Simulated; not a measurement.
## Calculated ⁴¹K NMR of the central transition for K2SO4

Cell: a computed structure from the Materials Project (it need not be an observed phase), atoms as given.

```
K S O
1.0
     3.01519   -4.98228    0.00000
     3.01519    4.98228    0.00000
    -0.02633    0.00000    8.02969
K S O
4 2 8
Direct
  0.69195 0.30805 0.75000
  0.30805 0.69195 0.25000
  0.00000 0.00000 0.50000
  0.00000 0.00000 0.00000
  0.35072 0.64928 0.75000
  0.64928 0.35072 0.25000
  0.25145 0.72259 0.90098
  0.74855 0.27741 0.09902
  0.72259 0.25145 0.40098
  0.27741 0.74855 0.59902
  0.23727 0.35902 0.74100
  0.76273 0.64097 0.25900
  0.35902 0.23727 0.24100
  0.64097 0.76273 0.75900
```

Sites (sets of like atoms) are named by element and the number of their first atom in this list.

Level of theory: DFT, r2SCAN, plane waves and PAW, scalar-relativistic, 500 eV cutoff, Γ-centred 5×5×3 k-points, Fermi–Dirac smearing 0.02 eV.

⁴¹K has I = 3/2 and Q = 73.40 mb (Pyykkö 2018); at 7.05 T its Larmor frequency is ν₀ = 7.7 MHz. Only the quadrupole interaction is simulated: positions count from each site's isotropic chemical shift, and J coupling is left out, as are shift anisotropy and dipolar coupling, which fast spinning averages.

Q: What does the ⁴¹K spectrum (fast magic-angle spinning) show for each site?

A: 

```json
{"site": "K1", "first shell": "10 O at 2.80–3.40 Å; also 3 S at 3.40–3.41 Å, 2 K at 3.67 Å", "C_Q (MHz)": "2.22", "η": "0.25", "P_Q (MHz)": "2.24", "δ_QIS (ppm)": "-2122", "breadth (kHz)": "37.2"}
{"site": "K3", "first shell": "6 O at 2.71–2.82 Å", "C_Q (MHz)": "-1.41", "η": "0.84", "P_Q (MHz)": "1.57", "δ_QIS (ppm)": "-1040", "breadth (kHz)": "18.0"}
```

δ_QIS = −(ν_Q²/30ν₀²)[I(I+1) − 3/4](1 + η²/3) × 10⁶ ppm with ν_Q = 3|C_Q|/[2I(2I−1)]; it falls as 1/B₀² in ppm, and the breadth as 1/B₀ in kHz.

The broadest static pattern spans 102 kHz. The table holds for spinning faster than that; slower spinning leaves sidebands.

The largest force is 0.5 eV/Å, so the atoms aren't at the calculated equilibrium and relaxing them would move these values.

Time and hardware: the run behind this (14 atoms in its input) took 58 s of wall time on one thread of Arm Neoverse V2. Launch command: `dft run input.yaml --threads 1 --pin off --max-ram 2560MiB --backend cpu --events-out ev --progress --plain --runs-dir out`. The host was shared with other jobs. The program was a development build.
